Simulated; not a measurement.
HfPRu:

```xyz
9
Lattice="6.3982 0.0000 0.0000 -3.1991 5.5410 0.0000 0.0000 0.0000 3.7675" Properties=species:S:1:pos:R:3 pbc="T T T"
Hf    3.7334    0.0000    1.8837
Hf    1.3324    2.3078    1.8837
Hf   -1.8667    3.2333    1.8837
Ru   -0.7883    1.3653    0.0000
Ru    2.4108    4.1757    0.0000
Ru    1.5765    0.0000    0.0000
P     0.0000    0.0000    1.8837
P     0.0000    3.6940    0.0000
P     3.1991    1.8470    0.0000
```

The cell comes from a database or a generator and needn't be the stable form of this composition.

| Property | Result |
| --- | --- |
| Program | unnamed code |
| Task | single point |
| Functional | PBEsol |
| Potentials or basis | built-in PAW |
| Cutoff | 420 eV (not typed: the program's choice for these potentials) |
| k mesh | 5 × 5 × 7 |
| Occupations | fermi-dirac, width 0.05 eV |
| Spin | no spin polarisation |

On this cell: pressure -3.1 GPa; largest force 0.125 eV/Å; band gap on the k mesh none (metal or under the smearing width).

The same run follows on a disturbed copy (atoms moved at random, drawn with an rms of 0.05 Å):

```xyz
9
Lattice="6.3982 0.0000 0.0000 -3.1991 5.5410 0.0000 0.0000 0.0000 3.7675" Properties=species:S:1:pos:R:3 pbc="T T T"
Hf    3.7235   -0.0402    1.8435
Hf    1.3489    2.3565    1.8742
Hf   -1.8448    3.2610    1.8291
Ru   -0.7457    1.3999    0.0041
Ru    2.3791    4.1237   -0.0118
Ru    1.5387   -0.0158    0.0191
P     0.0019    0.0010    1.9051
P     0.0325    3.7575   -0.0172
P     3.2069    1.8316   -0.0111
```

What does the disturbed cell give?

The energy (extrapolated to zero smearing) moves by +18.3 meV/atom; pressure -2.5 GPa; largest force 1.335 eV/Å; band gap on the k mesh none (metal or under the smearing width).

Forces in eV/Å, atoms in the order of the input:
```
Hf   0.344  0.781  0.322
Hf  -0.218 -0.595 -0.029
Hf   0.007 -0.267  0.420
Ru  -0.501 -0.496 -0.008
Ru   0.679  1.149  0.014
Ru   0.442  0.188 -0.051
P   -0.210  0.148 -0.220
P   -0.656 -0.921 -0.219
P    0.115  0.013 -0.228
```

Stress tensor (GPa, compression positive):
```
-2.05 -0.31  0.13
-0.31 -3.36  0.25
 0.13  0.25 -2.04
```

Caveats: the PAW data sets come from PBE, with cores solved anew for the run's functional, which leaves a small shift of forces and pressure.

Cost: of two timed runs behind this (PBEsol single point; inputs of 9 atoms), the shorter needed 5.7 s of wall time and the longer 43 s, on 4 threads of Arm Neoverse V2. Launch command: `dft run input.yaml --threads 4 --pin off --max-ram 11264MiB --backend cpu --events-out ev --progress --plain --runs-dir out`. The hosts were shared, and the program was a development build.
